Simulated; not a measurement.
The calculation used DFT PBE, scalar-relativistic, plane waves, PAW.

Cutoff 420 eV; k points 14×14×14 on the computed 4-atom cell (Γ-centred); Gaussian smearing, width 0.10 eV; no spin polarisation.

Structure with the computed forces (eV/Å) in the last three columns:

```xyz
4
Lattice="-1.8564 1.5667 3.9319 1.8564 -2.0492 4.1519 1.8564 2.0492 -4.1519" Properties=species:S:1:pos:R:3:forces:R:3 pbc="T T T" pressure_GPa=7.44
Zn    0.0000    1.8267    1.9041    0.0000   -1.4210   -0.0760
Zn    1.8564   -0.2599    2.0278    0.0000    1.4210    0.0760
Zn    0.0000   -0.2412    4.0419    0.0000    0.0000    0.0000
Rh    0.0000    0.0000    0.0000    0.0000    0.0000    0.0000
```

Stress tensor (GPa, compression positive):

```
7.99 0.00 0.00
0.00 8.24 8.05
0.00 8.05 6.11
```

Timing: the PBE single point behind this (4 atoms in its input) needed 57 s (wall time) on one thread (processor not recorded). The program was a development build.
